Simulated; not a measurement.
A sound run on Mn (P63/mmc), volume scaled by 0.76 (DFT, PBE, all-electron PAW with datasets made for the crystal, scalar-relativistic):

```yaml
crystal:
  lattice:
    - [2.2665267663, 0.0, 0.0]
    - [-1.1332633832, 1.962869758, 0.0]
    - [0.0, 0.0, 3.6742271552]
  atoms:
    - { symbol: Mn, position: [0.6666666667, 0.3333333333, 0.75], spin: 4.0 }
    - { symbol: Mn, position: [0.3333333333, 0.6666666667, 0.25], spin: 4.0 }
magnetization:
  spin_polarized: true
kpoints:
  mp_grid: { grid: [15, 15, 8] }
scf:
  occupations: { method: fermi_dirac, width: 0.05 }
  lower_state_search: "off"
hamiltonian:
  xc: pbe
  pseudopotentials: { kind: all_electron, datasets: crystal }
output:
  forces: true
  stress: true
  eigenvalues: false
```

It converged in 19 iterations. The moments died out: the run ends unmagnetised. Pressure 135.62 GPa.

The input is then changed, output keys apart:

```diff
-  mp_grid: { grid: [15, 15, 8] }
+  mp_grid: { grid: [15, 15, 8], shift: [0.5, 0.5, 0.5] }
+  algorithm: density_mixing
```

Q: What does the program do with it?

A: The calculation finished and met its thresholds. Free energy -63054.4933 eV against -63054.4882 eV, cell moment 0.00 μB, pressure 135.68 GPa.
```
Warning: crystal.symmetry: narrowed to the stabiliser of the k-point mesh — unitary ops 24 → 8; excluded 16 operations that carry a point of the 15×15×8 mesh (shift [0.5, 0.5, 0.5]) off the mesh (the run samples exactly the mesh kpoints.mp_grid names, as under crystal.symmetry.detect: false, and its converged state has the mesh's symmetry, not the crystal's; ε∞, the Born charges and the force cons …
settings of this run that can trade accuracy for cost: output.eigenvalues: false. Do not mix this run's numbers with those of runs without the same settings; the input reference describes each key
hamiltonian.pseudopotentials.datasets: crystal makes datasets for this crystal and solves the spheres of its atoms anew in each pass: cutoff 420.0 eV, the density's 1680.0 eV; for an error of 0.50 meV an atom under PBE, 1.0 meV for the cell; an energy difference from a run of another recipe may be off by several times the error for the cell, under r2SCAN by more, where some 0.1 meV an atom stays a …
Engine: dft
Pseudopotentials: kind: all_electron
Pseudopotential: Mn, paw, valence charge 15, recommended cutoff 420 eV (normal), crystal/all_electron/pbe/scalar/gaussian/Mn, Koelling and Harmon's equation, gaussian nucleus
Functional definition: PBE
  parameter kappa = 0.804
  parameter beta = 0.06672455060314922
  exchange = pbe_x(kappa = kappa, mu = beta*pi^2/3)
  correlation = pbe_c(beta = beta)
Crystal: 2 atoms, lattice volume = 16.346 Å³
Basis set: ecut = 420 eV, 313 PW (Γ), exchange–correlation on 32×32×50 points (8 copies of the dense FFT grid, shifted against one another)
Bands: 23, of which v1, the nominal top of the filled ones, is band 15 counted from 1 (14 counted from 0)
Symmetry: 8 space group operations
k-points: 256 of 1800
Non-local potential: Mn, projectors of the file, l = 0: 2, l = 1: 2, l = 2: 2
PAW form: soft (Blöchl's): semilocal exchange-correlation on the pseudo side does not see the compensation charge
PAW one-centre angular grid: Mn, 590 points (default); XC on its mesh's 1873 points in the sphere
Initial density: superposition of atomic densities (chi_scale 0.1, normalization cell)
Starting moments: Σ|m| = 8 μB on 2 of 2 sites
[...]
  E_nonlocal   = -155.169412
  E_hartree    = 1015.253988
  E_xc         = -151.767495
  E_vxc        = -198.269130  (∫ρ·V_xc dr)
  E_paw        = -64050.302016  (= ΣΔE_a)
  E_vpaw       = -6700.680037  (= ΣTr[D̂ρ^β])
  E_ewald      = -4645.394377
  E_smearing   = -0.014927  (= −TS)
  E_closure    = 6205.359189  (closes the sum)
  Σ components = -63054.493305   (vs F -63054.493305, Δ=0.00e0)
  The terms above E_closure are by the made datasets' own strengths, without shells solved beside the bands.
--- Forces (eV/Å), atoms counted from 1 ---
  atom   1  Mn     0.00439569    -0.00253785     0.00000000
  atom   2  Mn    -0.00439569     0.00253785     0.00000000
  max |Σ_I F_I| component: 0.00e0 eV/Å
--- Stress (GPa, compression-positive) ---
      136.844143      -0.137238       0.000000
       -0.137238     136.685675       0.000000
        0.000000       0.000000     133.513965
  P = ⅓ Tr σ = 135.6813 GPa (1356.813 kbar)
settings of this run that can trade accuracy for cost: output.eigenvalues: false. Do not mix this run's numbers with those of runs without the same settings; the input reference describes each key
```

Time and hardware: of two timed runs behind this (inputs of 2 atoms), the shorter took 37 s of wall time and the longer 67 s, on one thread of Arm Neoverse V2. Launch command: `dft run input.yaml --threads 1 --pin off --max-ram 3072MiB --backend cpu --events-out ev --progress --plain --runs-dir out`. The hosts were shared, so the times are rough. The program was a development build.
